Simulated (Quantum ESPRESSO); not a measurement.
The system is PdPt.

```
Pt Pd
1.0
     1.38340    0.79871    4.56037
    -1.38340    0.79871    4.56037
     0.00000   -1.59741    4.56037
Pt Pd
1 1
Direct
  0.50000 0.50000 0.50000
  0.00000 0.00000 0.00000
```

The cell comes from a database or a generator and needn't be the stable form of this composition.

| Item | Value |
| --- | --- |
| Program | Quantum ESPRESSO 7.5 |
| Task | relaxation of cell and atoms |
| Functional | PBEsol |
| Dispersion | D4 |
| Potentials or basis | GBRV 1.5 PBEsol |
| Cutoff | 612 eV |
| Density cutoff | 4898 eV |
| k mesh | 9 × 9 × 9 |
| Occupations | fermi-dirac, width 0.05 eV |
| Spin | no spin polarisation |

At the start: pressure -9.9 GPa; volume 15.12 Å³/atom.

Q: How do energy, volume and symmetry change on relaxing?

A: Over 6 steps the energy falls by 18.2 meV/atom and the volume is 14.51 Å³/atom (-4.0 %); space group R-3m (No. 166, to 0.05 Å).

Step by step:
```tsv
step	energy change (eV)	largest force (eV/Å)	pressure (GPa)	volume (Å³)
1	0.0000	0.0000	-9.87	30.23
2	-0.0270	0.0000	-5.41	29.64
3	-0.0359	0.0000	0.44	28.96
4	-0.0361	0.0000	0.01	29.00
5	-0.0362	0.0000	-0.11	29.01
6	-0.0363	0.0000	-0.14	29.02
```

Final structure:
```
CELL_PARAMETERS angstrom
1.36676 0.78910 4.48399
-1.36676 0.78910 4.48399
0.00000 -1.57820 4.48399
ATOMIC_POSITIONS crystal
Pt 0.50000 0.50000 0.50000
Pd 0.00000 0.00000 0.00000
```

Caveat: pairwise dispersion overbinds metals, which lowers pressure and volume.

Run time: the PBEsol+D4 cell relaxation behind this (2 atoms in its input) took 4.2 min of wall time on 2 MPI ranks of Arm Neoverse V2. The host was shared with other jobs.
